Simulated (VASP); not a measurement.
# KNbO3 (Pm-3m) in VASP: further runs

The runs below take KNbO3 through relaxation of cell and atoms, with PBEsol+D3(BJ)+U, BLYP.

Program: VASP 6.6.1. These are calculated values, not measurements. Logs are shortened: lines on timing, memory, paths and dates and some standing lists are left out, and cuts for length are marked.

## 1. The structure

Symmetry: Pm-3m, No. 221, cubic system. The conventional cell has a = 4.029 Å, b = 4.029 Å, c = 4.029 Å, α = 90.00°, β = 90.00°, γ = 90.00°. Nb (site symmetry m-3m) is surrounded by 6 O at 2.01 Å. Around K (site symmetry m-3m) lie 12 O at 2.85 Å. O (site symmetry 4/mmm) has 2 Nb at 2.01 Å as nearest neighbours.

Measurements of this composition are mostly on another form, of space group No. 38.

## 2. Relaxation of cell and atoms, PBEsol+D3(BJ)+U, spin-orbit coupling, no magnetisation

run.py

```python
from ase.calculators.vasp import Vasp
from ase.filters import FrechetCellFilter
from ase.optimize import FIRE
from ase.spacegroup import crystal

atoms = crystal(
    ['Nb', 'K', 'O'],
    basis=[[0.5, 0.5, 0.5], [0.0, 0.0, 0.0], [0.5, 0.5, 0.0]],
    spacegroup=221,
    setting=1,
    cellpar=[4.02918278, 4.02918278, 4.02918278, 90.0, 90.0, 90.0],
    primitive_cell=True,
)
calc = Vasp(
    directory='calc',
    xc='pbesol',
    pp='PBE',
    setups='recommended',
    prec='Accurate',
    encut=600,
    ediff=1e-06,
    ismear=-1,
    sigma=0.1,
    lreal=False,
    lasph=True,
    nelm=100,
    algo='Normal',
    isif=2,
    lwave=False,
    lcharg=False,
    lorbit=11,
    lsorbit=True,
    gga_compat=False,
    lmaxmix=4,
    ldautype=1,
    ldauprint=1,
    ivdw=12,
    ldau_luj={'Nb': {'L': 2, 'U': 7, 'J': 0.5}},
    kpts=[5, 5, 5],
    gamma=True,
)
atoms.calc = calc
opt = FIRE(FrechetCellFilter(atoms), trajectory='relax.traj')
converged = opt.run(fmax=0.005, steps=40)
print('converged:', converged)

print('energy (eV):', atoms.get_potential_energy())
print('free energy (eV):', atoms.get_potential_energy(force_consistent=True))
print('forces (eV/A):')
print(atoms.get_forces())
print('stress (eV/A^3, Voigt):', atoms.get_stress())
print('Fermi level (eV):', calc.get_fermi_level())
print('cell (A, degrees):', atoms.cell.cellpar())
print('volume (A^3):', atoms.get_volume())
print('scaled positions:')
print(atoms.get_scaled_positions())
```

Potentials or basis: VASP PAW PBE potentials, release 64 (Nb_sv, K_sv, O).

The run is started by

```
$ python run.py
```

The log of the run:

```text
Step     Time          Energy          fmax
FIRE:    0 --:--:--      -37.270404        0.358977
FIRE:    1 --:--:--      -37.273850        0.327182
FIRE:    2 --:--:--      -37.279443        0.265859
FIRE:    3 --:--:--      -37.285117        0.179812
FIRE:    4 --:--:--      -37.288384        0.075842
FIRE:    5 --:--:--      -37.288156        0.036847
FIRE:    6 --:--:--      -37.288166        0.035981
FIRE:    7 --:--:--      -37.288185        0.034271
FIRE:    8 --:--:--      -37.288211        0.031750
FIRE:    9 --:--:--      -37.288242        0.028492
FIRE:   10 --:--:--      -37.288275        0.024580
FIRE:   11 --:--:--      -37.288436        0.020038
FIRE:   12 --:--:--      -37.288463        0.015075
FIRE:   13 --:--:--      -37.288595        0.009220
FIRE:   14 --:--:--      -37.288607        0.002416
converged: True
energy (eV): -37.288604549999995
free energy (eV): -37.2886071
forces (eV/A):
[[ 0. -0. -0.]
 [-0.  0.  0.]
 [-0.  0.  0.]
 [-0. -0.  0.]
 [-0.  0.  0.]]
stress (eV/A^3, Voigt): [-1.89140015e-04 -1.89140015e-04 -1.89140015e-04 -3.31424135e-09
 -3.17692815e-09 -3.31424135e-09]
Fermi level (eV): 4.60066618
cell (A, degrees): [ 3.99732105  3.99732105  3.99732105 89.99999981 89.99999981 89.99999981]
volume (A^3): 63.871496383274724
scaled positions:
[[5.00000000e-01 5.00000000e-01 5.00000000e-01]
 [0.00000000e+00 0.00000000e+00 0.00000000e+00]
 [5.00000000e-01 5.00000000e-01 0.00000000e+00]
 [0.00000000e+00 5.00000000e-01 5.00000000e-01]
 [5.00000000e-01 8.27734978e-25 5.00000000e-01]]
```

OUTCAR:

```text
ENCUT = 600.000000
   EDIFF = 1.00e-06
   GGA = PS
   PREC = Accurate
   ISIF = 2
   ISMEAR = -1
   LORBIT = 11
   NELM = 100
   IVDW = 12
   LASPH = .TRUE.
   LSORBIT = .TRUE.
   LREAL = .FALSE.
 IVDW          = 12

 ion  position               nearest neighbor table
   1  0.500  0.500  0.500-   3 2.00   4 2.00   3 2.00   4 2.00   5 2.00   5 2.00
   2  0.000  0.000  0.000-   5 2.83   5 2.83   4 2.83   4 2.83   3 2.83   3 2.83   3 2.83   3 2.83
                             4 2.83   4 2.83   5 2.83   5 2.83
   3  0.500  0.500  0.000-   1 2.00   1 2.00   2 2.83   2 2.83   2 2.83   2 2.83
   4  0.000  0.500  0.500-   1 2.00   1 2.00   2 2.83   2 2.83   2 2.83   2 2.83
   5  0.500  0.000  0.500-   1 2.00   1 2.00   2 2.83   2 2.83   2 2.83   2 2.83

  LATTYP: Found a simple cubic cell.
 ALAT       =     3.9973210475

  Lattice vectors:

 A1 = (   3.9973210475,   0.0000000065,   0.0000000066)
 A2 = (   0.0000000065,   3.9973210475,   0.0000000065)
 A3 = (   0.0000000066,   0.0000000065,   3.9973210475)

Analysis of symmetry for initial positions (statically):
=====================================================================
 Subroutine PRICEL returns:
 Original cell was already a primitive cell.

 Routine SETGRP: Setting up the symmetry group for a
 simple cubic supercell.

 Subroutine GETGRP returns: Found 48 space group operations
 (whereof 48 operations were pure point group operations)
 out of a pool of 48 trial point group operations.

The static configuration has the point symmetry O_h .

Analysis of symmetry for dynamics (positions and initial velocities):
=====================================================================
 Subroutine PRICEL returns:
 Original cell was already a primitive cell.

 Routine SETGRP: Setting up the symmetry group for a
 simple cubic supercell.

 Subroutine GETGRP returns: Found 48 space group operations
 (whereof 48 operations were pure point group operations)
 out of a pool of 48 trial point group operations.

The dynamic configuration has the point symmetry O_h .

Analysis of structural, dynamic, and magnetic symmetry:
=====================================================================
 Subroutine PRICEL returns:
 Original cell was already a primitive cell.

 Routine SETGRP: Setting up the symmetry group for a
 simple cubic supercell.

 Subroutine GETGRP returns: Found  6 space group operations
 (whereof  6 operations were pure point group operations)
 out of a pool of 48 trial point group operations.

The overall configuration has the point symmetry S_6 .

 Subroutine INISYM returns: Found  6 space group operations
 (whereof  6 operations are pure point group operations),
 and found     1 'primitive' translations

----------------------------------------------------------------------------------------

                                     Primitive cell

  volume of cell :      63.8715

  direct lattice vectors                    reciprocal lattice vectors
     3.997321048  0.000000006  0.000000007     0.250167547 -0.000000000 -0.000000000
     0.000000006  3.997321048  0.000000006    -0.000000000  0.250167547 -0.000000000
[... 198 lines left out ...]
 k-point     1 :       0.0000    0.0000    0.0000
  band No.  band energies     occupation
      1     -52.7777      1.00000
      2     -52.7777      1.00000
      3     -30.1659      1.00000
      4     -30.1659      1.00000
      5     -28.1085      1.00000
      6     -28.1085      1.00000
[... 1254 lines left out ...]
     51      12.5419      0.00000
     52      12.5419      0.00000
 [bands above 52 left out]

------------------------ aborting loop because EDIFF is reached ----------------------------------------

 Edisp (eV)   -1.14458

 E8    (eV) :    -0.7635

  FORCE on cell =-STRESS in cart. coord.  units (eV):
  Direction    XX          YY          ZZ          XY          YZ          ZX
  --------------------------------------------------------------------------------------
  -------------------------------------------------------------------------------------
  Total       0.01208     0.01208     0.01208     0.00000     0.00000     0.00000
  in kB       0.30304     0.30304     0.30304     0.00001     0.00001     0.00001
  external pressure =        0.30 kB  Pullay stress =        0.00 kB

 VOLUME and BASIS-vectors are now :
 -----------------------------------------------------------------------------
  energy-cutoff  :      600.00
  volume of cell :       63.87
      direct lattice vectors                 reciprocal lattice vectors
     3.997321048  0.000000006  0.000000007     0.250167547 -0.000000000 -0.000000000
     0.000000006  3.997321048  0.000000006    -0.000000000  0.250167547 -0.000000000
     0.000000007  0.000000006  3.997321048    -0.000000000 -0.000000000  0.250167547

 POSITION                                       TOTAL-FORCE (eV/Angst)
 -----------------------------------------------------------------------------------
      1.99866      1.99866      1.99866         0.000000     -0.000000     -0.000000
      0.00000      0.00000      0.00000        -0.000000      0.000000      0.000000
      1.99866      1.99866      0.00000        -0.000000      0.000000      0.000000
      0.00000      1.99866      1.99866        -0.000000     -0.000000      0.000000
      1.99866      0.00000      1.99866        -0.000000      0.000000      0.000000
 -----------------------------------------------------------------------------------
    total drift:                                0.000000     -0.000000     -0.000000

  FREE ENERGIE OF THE ION-ELECTRON SYSTEM (eV)
  ---------------------------------------------------
  free  energy   TOTEN  =       -37.2886071037 eV

  energy  without entropy=      -37.2886019996  energy(sigma->0) =      -37.28860455

 Spin-Orbit-Coupling matrix elements

 Ion:    1  E_soc:     -0.1558046
 l=   1
     0.0000000    -0.0249466    -0.0249466
    -0.0249466     0.0000000    -0.0249466
    -0.0249466    -0.0249466     0.0000000
 l=   2
     0.0000000    -0.0001772     0.0000000    -0.0001772    -0.0008437
    -0.0001772     0.0000000    -0.0006327    -0.0001772    -0.0002109
     0.0000000    -0.0006327     0.0000000    -0.0006327     0.0000000
    -0.0001772    -0.0001772    -0.0006327     0.0000000    -0.0002109
    -0.0008437    -0.0002109     0.0000000    -0.0002109     0.0000000
 l=   3
     0.0000000     0.0000000     0.0000000     0.0000000     0.0000000     0.0000000     0.0000000
     0.0000000     0.0000000     0.0000000     0.0000000     0.0000000     0.0000000     0.0000000
     0.0000000     0.0000000     0.0000000     0.0000000     0.0000000     0.0000000     0.0000000
     0.0000000     0.0000000     0.0000000     0.0000000     0.0000000     0.0000000     0.0000000
[... 69 lines left out ...]
 l=   2
     0.0000000     0.0000000     0.0000000     0.0000000     0.0000000
     0.0000000     0.0000000     0.0000000     0.0000000     0.0000000
     0.0000000     0.0000000     0.0000000     0.0000000     0.0000000
     0.0000000     0.0000000     0.0000000     0.0000000     0.0000000
     0.0000000     0.0000000     0.0000000     0.0000000     0.0000000
 l=   3
     0.0000000     0.0000000     0.0000000     0.0000000     0.0000000     0.0000000     0.0000000
     0.0000000     0.0000000     0.0000000     0.0000000     0.0000000     0.0000000     0.0000000
     0.0000000     0.0000000     0.0000000     0.0000000     0.0000000     0.0000000     0.0000000
     0.0000000     0.0000000     0.0000000     0.0000000     0.0000000     0.0000000     0.0000000
     0.0000000     0.0000000     0.0000000     0.0000000     0.0000000     0.0000000     0.0000000
     0.0000000     0.0000000     0.0000000     0.0000000     0.0000000     0.0000000     0.0000000
     0.0000000     0.0000000     0.0000000     0.0000000     0.0000000     0.0000000     0.0000000

 total charge

# of ion       s       p       d       tot
------------------------------------------
    1        2.226   6.166   1.517   9.909
    2        1.960   5.587   0.049   7.597
    3        1.556   3.512   0.000   5.068
    4        1.556   3.512   0.000   5.068
    5        1.556   3.512   0.000   5.068
--------------------------------------------------
tot          8.854  22.290   1.566  32.710

 magnetization (x)

# of ion       s       p       d       tot
------------------------------------------
    1       -0.000   0.000  -0.000  -0.000
    2        0.000  -0.000  -0.000   0.000
    3        0.000   0.000   0.000   0.000
    4        0.000   0.000   0.000   0.000
    5        0.000   0.000   0.000   0.000
--------------------------------------------------
tot         -0.000   0.000  -0.000  -0.000

 magnetization (y)

# of ion       s       p       d       tot
------------------------------------------
    1       -0.000   0.000  -0.000  -0.000
    2        0.000  -0.000  -0.000   0.000
    3        0.000   0.000   0.000   0.000
    4        0.000   0.000   0.000   0.000
    5        0.000   0.000   0.000   0.000
--------------------------------------------------
tot         -0.000   0.000  -0.000  -0.000

 magnetization (z)

# of ion       s       p       d       tot
------------------------------------------
    1       -0.000   0.000  -0.000  -0.000
    2        0.000  -0.000  -0.000   0.000
    3        0.000   0.000   0.000   0.000
    4        0.000   0.000   0.000   0.000
    5        0.000   0.000   0.000   0.000
--------------------------------------------------
tot         -0.000   0.000  -0.000  -0.000
```

INCAR:

```text
ENCUT = 600.000000
SIGMA = 0.100000
EDIFF = 1.00e-06
ALGO = Normal
GGA = PS
PREC = Accurate
ISIF = 2
ISMEAR = -1
LDAUPRINT = 1
LDAUTYPE = 1
LMAXMIX = 4
LORBIT = 11
NELM = 100
IVDW = 12
LASPH = .TRUE.
LCHARG = .FALSE.
LWAVE = .FALSE.
LSORBIT = .TRUE.
GGA_COMPAT = .FALSE.
LREAL = .FALSE.
LDAU = .TRUE.
LDAUL = 2 -1 -1
LDAUU = 7.000 0.000 0.000
LDAUJ = 0.500 0.000 0.000
```

Run time: 31 min. Hardware: 1 thread of AMD EPYC 9R45 (Zen 5), shared host; peak memory 0.37 GiB.

What came out:

* Free energy: -37.2886 eV
* Relaxed volume: 12.77 Å³/atom
* Relaxed cell: a = 3.997 Å, b = 3.997 Å, c = 3.997 Å, α = 90.00°, β = 90.00°, γ = 90.00°
* Space group after relaxing (to 0.05 Å): Pm-3m (No. 221)
* Energy gained by relaxing: 3.6 meV/atom
* Ionic steps: 15
* Pressure after relaxing: 0.0 GPa
* Valence electrons inside the program's atomic spheres: Nb 9.91; K 7.60; O 5.07
* Dispersion energy per atom: -0.229 eV

The path:
```tsv
step	energy change (eV)	largest force (eV/Å)	pressure (GPa)	volume (Å³)
1	0.0000	0.0000	-4.40	65.41
2	-0.0034	0.0000	-4.02	65.27
3	-0.0090	0.0000	-3.28	65.00
4	-0.0147	0.0000	-2.23	64.63
5	-0.0180	0.0000	-0.95	64.19
6	-0.0178	0.0000	0.46	63.73
7	-0.0178	0.0000	0.45	63.73
8	-0.0178	0.0000	0.43	63.74
9	-0.0178	0.0000	0.40	63.75
10	-0.0178	0.0000	0.36	63.76
11	-0.0179	0.0000	0.31	63.78
12	-0.0180	0.0000	0.25	63.80
13	-0.0181	0.0000	0.19	63.82
14	-0.0182	0.0000	0.12	63.84
15	-0.0182	0.0000	0.03	63.87
```

Final structure:
```cif
data_structure
_symmetry_space_group_name_H-M 'P 1'
_symmetry_Int_Tables_number 1
_cell_length_a 3.9973
_cell_length_b 3.9973
_cell_length_c 3.9973
_cell_angle_alpha 90.000
_cell_angle_beta 90.000
_cell_angle_gamma 90.000
_cell_volume 63.87
loop_
_atom_site_label
_atom_site_type_symbol
_atom_site_fract_x
_atom_site_fract_y
_atom_site_fract_z
_atom_site_occupancy
Nb1 Nb 0.50000 0.50000 0.50000 1
K1 K 0.00000 0.00000 0.00000 1
O1 O 0.50000 0.50000 0.00000 1
O2 O 0.00000 0.50000 0.50000 1
O3 O 0.50000 0.00000 0.50000 1
```

Caveat: the PAW data sets were made with another functional, which shifts forces and pressure a little.

## 3. Relaxation of cell and atoms, BLYP, spin-orbit coupling, no magnetisation

run.py

```python
from ase.calculators.vasp import Vasp
from ase.filters import FrechetCellFilter
from ase.io import read
from ase.optimize import BFGS

atoms = read('KNbO3.cif', primitive_cell=True, subtrans_included=False)
calc = Vasp(
    directory='calc',
    xc='blyp',
    pp='PBE',
    setups='gw',
    prec='Accurate',
    encut=680,
    ediff=1e-06,
    ismear=-1,
    sigma=0.02,
    lreal=False,
    lasph=True,
    nelm=100,
    algo='Fast',
    isif=2,
    lwave=False,
    lcharg=False,
    lnoncollinear=True,
    lorbit=11,
    lsorbit=True,
    gga_compat=False,
    lmaxmix=4,
    kpts=[5, 5, 5],
    gamma=True,
)
atoms.calc = calc
opt = BFGS(FrechetCellFilter(atoms), trajectory='relax.traj')
converged = opt.run(fmax=0.02, steps=40)
print('converged:', converged)

print('energy (eV):', atoms.get_potential_energy())
print('free energy (eV):', atoms.get_potential_energy(force_consistent=True))
print('forces (eV/A):')
print(atoms.get_forces())
print('stress (eV/A^3, Voigt):', atoms.get_stress())
print('Fermi level (eV):', calc.get_fermi_level())
print('cell (A, degrees):', atoms.cell.cellpar())
print('volume (A^3):', atoms.get_volume())
print('scaled positions:')
print(atoms.get_scaled_positions())
```

KNbO3.cif

```cif
data_KNbO3
_cell_length_a 4.02918278
_cell_length_b 4.02918278
_cell_length_c 4.02918278
_cell_angle_alpha 90.00000000
_cell_angle_beta 90.00000000
_cell_angle_gamma 90.00000000
_space_group_name_H-M_alt 'Pm-3m'
_space_group_name_Hall '-P 4 2 3'
_space_group_IT_number 221
loop_
_space_group_symop_operation_xyz
'x,y,z'
'-x,-y,-z'
'-y,x,z'
'y,-x,-z'
'-x,-y,z'
'x,y,-z'
'y,-x,z'
'-y,x,-z'
'x,-y,-z'
'-x,y,z'
'-y,-x,-z'
'y,x,z'
'-x,y,-z'
'x,-y,z'
'y,x,-z'
'-y,-x,z'
'z,x,y'
'-z,-x,-y'
'z,-y,x'
'-z,y,-x'
'z,-x,-y'
'-z,x,y'
'z,y,-x'
'-z,-y,x'
'-z,x,-y'
'z,-x,y'
'-z,-y,-x'
'z,y,x'
'-z,-x,y'
'z,x,-y'
'-z,y,x'
'z,-y,-x'
'y,z,x'
'-y,-z,-x'
'x,z,-y'
'-x,-z,y'
'-y,z,-x'
'y,-z,x'
'-x,z,y'
'x,-z,-y'
'-y,-z,x'
'y,z,-x'
'-x,-z,-y'
'x,z,y'
'y,-z,-x'
'-y,z,x'
'x,-z,y'
'-x,z,-y'
loop_
_atom_site_label
_atom_site_type_symbol
_atom_site_symmetry_multiplicity
_atom_site_Wyckoff_symbol
_atom_site_fract_x
_atom_site_fract_y
_atom_site_fract_z
_atom_site_occupancy
Nb1 Nb 1 b 0.5000000000 0.5000000000 0.5000000000 1
K1 K 1 a 0.0000000000 0.0000000000 0.0000000000 1
O1 O 3 c 0.5000000000 0.5000000000 0.0000000000 1
```

Potentials or basis: VASP PAW PBE potentials, release 64 (Nb_sv_GW, K_sv_GW, O_GW).

The run is started by

```
$ python run.py
```

The log of the run:

```text
Step     Time          Energy          fmax
BFGS:    0 --:--:--      -41.231252        0.339204
BFGS:    1 --:--:--      -41.236212        0.296271
BFGS:    2 --:--:--      -41.253468        0.010272
converged: True
energy (eV): -41.25346796
free energy (eV): -41.25346796
forces (eV/A):
[[ 0. -0.  0.]
 [-0. -0.  0.]
 [-0.  0.  0.]
 [-0.  0.  0.]
 [ 0. -0.  0.]]
stress (eV/A^3, Voigt): [-7.67355162e-04 -7.67355162e-04 -7.67355162e-04  3.45742157e-07
  3.41379342e-07  3.45742157e-07]
Fermi level (eV): 4.79540528
cell (A, degrees): [ 4.06015244  4.06015244  4.06015244 90.00001429 90.00001432 90.00001429]
volume (A^3): 66.93095467004989
scaled positions:
[[5.00000000e-01 5.00000000e-01 5.00000000e-01]
 [0.00000000e+00 4.53509702e-20 0.00000000e+00]
 [5.00000000e-01 5.00000000e-01 1.39254499e-20]
 [7.06703541e-21 5.00000000e-01 5.00000000e-01]
 [5.00000000e-01 0.00000000e+00 5.00000000e-01]]
```

OUTCAR:

```text
ENCUT = 680.000000
   EDIFF = 1.00e-06
   GGA = B5
[... 1660 lines left out ...]
    3        0.000  -0.000   0.000   0.000  -0.000
    4       -0.000  -0.000   0.000   0.000  -0.000
    5       -0.000  -0.000   0.000   0.000  -0.000
--------------------------------------------------
tot         -0.000  -0.000   0.000   0.000  -0.000

 magnetization (z)

# of ion       s       p       d       f       tot
--------------------------------------------------
    1       -0.000   0.000   0.000   0.000   0.000
    2       -0.000   0.000   0.000   0.000  -0.000
    3       -0.000  -0.000   0.000   0.000  -0.000
    4        0.000  -0.000   0.000   0.000  -0.000
    5       -0.000  -0.000   0.000   0.000  -0.000
--------------------------------------------------
tot         -0.000  -0.000   0.000   0.000  -0.000
```

INCAR:

```text
AGGAC = 1.000000
AGGAX = 1.000000
ALDAC = 0.000000
ENCUT = 680.000000
SIGMA = 0.020000
ALDAX = 1.000000
EDIFF = 1.00e-06
ALGO = Fast
GGA = B5
PREC = Accurate
ISIF = 2
ISMEAR = -1
LMAXMIX = 4
LORBIT = 11
NELM = 100
LASPH = .TRUE.
LCHARG = .FALSE.
LWAVE = .FALSE.
LSORBIT = .TRUE.
LNONCOLLINEAR = .TRUE.
GGA_COMPAT = .FALSE.
LREAL = .FALSE.
```

Wall time 16 min (1 thread of AMD EPYC 9R45 (Zen 5), shared host); peak memory 0.49 GiB.

Results:

```
Free energy                                           : -41.2535 eV
Relaxed volume                                        : 13.39 Å³/atom
Relaxed cell                                          : a = 4.060 Å, b = 4.060 Å, c = 4.060 Å, α = 90.00°, β = 90.00°, γ = 90.00°
Space group after relaxing (to 0.05 Å)                : Pm-3m (No. 221)
Energy gained by relaxing                             : 4.4 meV/atom
Ionic steps                                           : 3
Pressure after relaxing                               : 0.1 GPa
Valence electrons inside the program's atomic spheres : Nb 10.26; K 8.07; O 4.97
```

The path:
| step | energy change (eV) | largest force (eV/Å) | pressure (GPa) | volume (Å³) |
| --- | --- | --- | --- | --- |
| 1 | 0.0000 | 0.0000 | 4.15 | 65.41 |
| 2 | -0.0050 | 0.0000 | 3.62 | 65.60 |
| 3 | -0.0222 | 0.0000 | 0.12 | 66.93 |

Final structure:
```xyz
5
Lattice="4.0602 0.0000 0.0000 0.0000 4.0602 0.0000 0.0000 0.0000 4.0602" Properties=species:S:1:pos:R:3 pbc="T T T"
Nb    2.0301    2.0301    2.0301
K     0.0000    0.0000    0.0000
O     2.0301    2.0301    0.0000
O     0.0000    2.0301    2.0301
O     2.0301    0.0000    2.0301
```

Caveat: the PAW data sets were made with another functional, which shifts forces and pressure a little.
